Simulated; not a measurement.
**ThIn₃: computed DOS**

```yaml
crystal:
  lattice:
    - [4.96000, 0.00000, 0.00000]
    - [0.00000, 4.96000, 0.00000]
    - [0.00000, 0.00000, 4.96000]
  atoms:
    - { symbol: Th, position: [0.00000, 0.00000, 0.00000] }
    - { symbol: In, position: [0.00000, 0.50000, 0.50000] }
    - { symbol: In, position: [0.50000, 0.00000, 0.50000] }
    - { symbol: In, position: [0.50000, 0.50000, 0.00000] }
```

The geometry is COD entry 1539567, unchecked; take it as a test cell.

No spin–orbit coupling, which matters for the heavy atoms here.

These are results of DFT, PBE, all-electron LAPW, scalar-relativistic, not measurements.

Sampling and basis: a Γ-centred 7×7×7 k mesh, Fermi–Dirac smearing of 0.03 eV, basis error target 0.5 meV/atom, no spin polarisation.

States per eV and cell, averaged over 0.6 eV, from -8.2 to 1.2 eV, with energies (bin centres) from the Fermi level; empty bins are left out. The partial columns, the largest 4 alone, are projections on Löwdin-orthogonalised atomic shells (those that the program's projection atoms carry: the occupied ones and, for some elements, an empty d or f shell; other empty shells have no column), summed over atoms of an element. Weights on diffuse s and p shells depend on that basis and aren't pure angular character.

```csv
E (eV),total,Th 5f,In 5p,Th 6d,In 5s
-8.0,0.17,0.00,0.02,0.00,0.10
-7.4,0.55,0.00,0.14,0.01,0.30
-6.8,1.07,0.00,0.33,0.04,0.57
-6.2,1.16,0.00,0.36,0.13,0.60
-5.6,0.96,0.00,0.30,0.12,0.48
-5.0,2.32,0.01,0.55,0.31,1.32
-4.4,1.92,0.02,0.42,0.32,1.10
-3.8,1.20,0.02,0.23,0.24,0.68
-3.2,0.67,0.02,0.11,0.14,0.38
-2.6,1.13,0.02,0.70,0.18,0.10
-2.0,1.58,0.04,0.94,0.34,0.14
-1.4,4.35,0.10,2.59,1.44,0.11
-0.8,3.16,0.23,1.48,1.13,0.22
-0.2,2.11,0.44,0.88,0.49,0.24
0.4,3.71,1.51,1.18,0.68,0.24
1.0,6.46,4.76,0.86,0.58,0.15
```

(1) Where is the centre of the filled Th 6d states between -14 eV and the top of the filled states?

Results:

(1) -2.07 eV from the Fermi level.

The run behind this (4 atoms in its input) took 82 s (wall time) on one thread (processor not recorded). The program was a development build.
